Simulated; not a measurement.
## CdI$_{2}$ (P-3m1), ideal shear of a crystal plane

Method: DFT PBEsol, scalar-relativistic, plane waves, PAW. Settings: plane waves to 420 eV, k-mesh 7×7×2 (Γ-centred), Gaussian smearing 0.05 eV. No spin polarisation. Energies are free energies at this smearing, counted from the undisturbed cell; pressure is positive in compression.

Zero of the scan (relaxed at this level):

```xyz
6
Lattice="-4.2214 0.0000 0.0000 -2.1107 -3.6559 0.0000 0.0000 0.0000 13.9478" Properties=species:S:1:pos:R:3 pbc="T T T"
Cd    0.0000    0.0000    3.4869
Cd    0.0000    0.0000   10.4608
I    -2.1107   -1.2186   12.1644
I    -2.1107   -1.2186    5.1905
I    -4.2214   -2.4372    1.7834
I    -4.2214   -2.4372    8.7572
```

The cell holds layers and no dispersion correction was added, so their binding is poorly described.

The cut lies on the cell's a–b face, a (0 0 1) plane (indices in the standard cell, whose axes needn't be the Cartesian ones shown) of area 15.43 Å², between layers 3.57 Å apart. Vector c is tilted by f times 1·a + 0·b (length 4.221 Å) with the atoms' Cartesian places fixed: one unrelaxed fault a cell. The traction is dγ/du, the slope of γ against the slip u in Å. Some rows repeat others by symmetry and weren't run.

| f | γ (mJ/m²) | traction (GPa) |
| --- | --- | --- |
| 0.0000 | 0 | 0.0 |
| 0.1000 | 4 | 0.2 |
| 0.2000 | 16 | 0.4 |
| 0.3000 | 32 | 0.4 |
| 0.4000 | 47 | 0.3 |
| 0.5000 | 53 | 0.0 |
| 0.6000 | 47 | -0.3 |
| 0.7000 | 32 | -0.4 |
| 0.8000 | 16 | -0.4 |
| 0.9000 | 4 | -0.2 |

Problem. Read off the first barrier and the stress needed to climb it, and compare with Frenkel's sinusoid.

Solution. The first sampled maximum lies at f = 0.500, a slip of 2.11 Å, with γ ≈ 53 mJ/m², which stands in for the unstable fault energy γ_us, and the steepest sampled slope before it is 0.4 GPa. A sinusoid γ = γ_us sin²(πu/λ) with its maximum there has λ = 4.22 Å and a largest slope πγ_us/λ = 0.4 GPa (1 mJ/m² per Å = 0.01 GPa). The stand-in is too high: the stress and forces give a traction of 0.9 GPa across the line at this point, so it is no saddle, and slip that bends off the line crosses lower.

Problem. Is there a metastable fault on this line?

Solution. Apart from points where γ returns to about zero, no local minimum shows among the samples, so at this sampling the line offers no fault for a dislocation to split on; a fault can still lie off the line.

The cut is rigid; relaxing the faces lowers these energies and usually the stresses.

Cost: 6 runs of about 2.3 core-minutes in all, on Intel Xeon (Skylake/Cascade Lake) (shared hosts).